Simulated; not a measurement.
## BrCl: quadrupole couplings from first principles

```
CELL_PARAMETERS angstrom
4.02554 -2.51507 0.00000
4.02554 2.51507 0.00000
0.00000 0.00000 7.82112
ATOMIC_POSITIONS crystal
Br 0.00614 0.99386 0.62652
Br 0.99386 0.00614 0.12652
Cl 0.71749 0.28251 0.37348
Cl 0.28251 0.71749 0.87348
```

Atom numbers follow the list: Br1, Br2, Cl3, Cl4.

The cell is the one relaxed in the Materials Project (mp-1066781), not relaxed further here; entries there can be hypothetical.

Methods: DFT, r2SCAN, all-electron PAW with datasets made for the crystal, scalar-relativistic; DFT, r2SCAN, PAW with the program's default frozen-core files, scalar-relativistic.

For the crystal-made all-electron datasets (AE datasets): a Γ-centred 7×7×4 k mesh, Fermi–Dirac smearing of 0.02 eV, cutoff 280 eV (chosen by the program for this cell), no spin polarisation. PAW takes a cutoff of 500 eV at this cell (files made with PBE, cores remade for this functional). The runs share mesh, smearing and spin set-up.

Vzz is the principal value of largest size of the traceless field-gradient tensor, in 10²¹ V/m², and η = (Vxx − Vyy)/Vzz with |Vzz| ≥ |Vyy| ≥ |Vxx|.

Give the field gradient at each independent site.


| site | site symmetry | Vzz (η), AE datasets | Vzz (η), PAW |
| --- | --- | --- | --- |
| Br1 | m.. | 127.4 (η = 0.08) | 127.3 (η = 0.08) |
| Cl3 | m.. | -26.44 (η = 0.66) | -26.35 (η = 0.66) |

Taking Q(Cl-35) = -0.0817 b, what quadrupole coupling constant follows at Cl3 from AE datasets?

Cq = eQVzz/h = 24.180 MHz × -0.0817 × (-26.44) = 52.2 MHz.

Of two timed runs behind this (inputs of 4 atoms), the shorter took 44 s of wall time and the longer 52 s, on one thread of Intel Xeon 6975P-C (Granite Rapids). Launch command: `dft run input.yaml --threads 1 --pin off --max-ram 4096MiB --backend cpu --events-out ev --progress --plain --runs-dir out`. The hosts were shared, and the program was a development build.
